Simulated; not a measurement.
# H7NF4: field gradients at two levels of theory

Cell: a Materials Project structure (computed, not necessarily an observed phase), taken as it stands.

```cif
data_structure
_symmetry_space_group_name_H-M 'P 1'
_symmetry_Int_Tables_number 1
_cell_length_a 5.9117
_cell_length_b 5.9117
_cell_length_c 5.9117
_cell_angle_alpha 80.010
_cell_angle_beta 80.010
_cell_angle_gamma 80.010
_cell_volume 198.18
loop_
_atom_site_label
_atom_site_type_symbol
_atom_site_fract_x
_atom_site_fract_y
_atom_site_fract_z
_atom_site_occupancy
H1 H 0.58381 0.58381 0.58381 1
H2 H 0.08381 0.08381 0.08381 1
H3 H 0.48310 0.59137 0.33614 1
H4 H 0.33614 0.48310 0.59137 1
H5 H 0.59137 0.33614 0.48310 1
H6 H 0.98310 0.83614 0.09137 1
H7 H 0.09137 0.98310 0.83614 1
H8 H 0.83614 0.09137 0.98310 1
H9 H 0.75620 0.93526 0.56522 1
H10 H 0.56522 0.75620 0.93526 1
H11 H 0.06522 0.43526 0.25620 1
H12 H 0.43526 0.25620 0.06522 1
H13 H 0.25620 0.06522 0.43526 1
H14 H 0.93526 0.56522 0.75620 1
N15 N 0.49769 0.49769 0.49769 1
N16 N 0.99769 0.99769 0.99769 1
F17 F 0.76946 0.06919 0.44134 1
F18 F 0.44134 0.76946 0.06919 1
F19 F 0.06919 0.44134 0.76946 1
F20 F 0.26946 0.94134 0.56919 1
F21 F 0.56919 0.26946 0.94134 1
F22 F 0.94134 0.56919 0.26946 1
F23 F 0.74172 0.74172 0.74172 1
F24 F 0.24172 0.24172 0.24172 1
```

Atoms are numbered from 1 in the order listed; like atoms form one site, named after its first atom.

First run. Level of theory: DFT, PBE, plane waves and PAW, scalar-relativistic, 420 eV cutoff, Γ-centred 4×4×4 k-points, Fermi–Dirac smearing 0.02 eV.

```
site  atom  V_zz (10²¹ V/m²)     η
  H1     1              3.11  0.00
  H3     3              2.95  0.00
  H9     9              2.57  0.01
   N    15              0.19  0.00
 F17    17             18.07  0.12
 F23    23             -5.76  0.00
```

Second run. The same atoms and settings, except that the functional is r2SCAN and the cutoff is 500 eV.

Q: What does the second run give?

A: 

| site | atom | V_zz | η | change of V_zz |
| --- | --- | --- | --- | --- |
| H1 | 1 | 3.04 | 0.00 | -0.07 |
| H3 | 3 | 2.87 | 0.00 | -0.08 |
| H9 | 9 | 2.42 | 0.01 | -0.15 |
| N | 15 | 0.21 | 0.00 | +0.02 |
| F17 | 17 | 18.46 | 0.10 | +0.39 |
| F23 | 23 | -5.74 | 0.00 | +0.02 |

The largest change of V_zz is on F17, from 18.07 to 18.46. In per cent, |V_zz| changes by -6 to -2 on H, 0 to +2 on F (all sites that start above 0.5).

The lattice is static: at room temperature ammonium may turn and average the couplings of its hydrogen.
For the first run: The largest force is 0.3 eV/Å, so the atoms aren't at the calculated equilibrium and relaxing them would move these values.

Cost: of two timed runs behind this (inputs of 24 atoms), the shorter took 6.4 s of wall time and the longer 13 s, on one thread of AMD EPYC 9R45 (Zen 5). Launch command: `dft run input.yaml --threads 1 --pin off --max-ram 2560MiB --backend cpu --events-out ev --progress --plain --runs-dir out`. The hosts were shared, and the program was a development build.
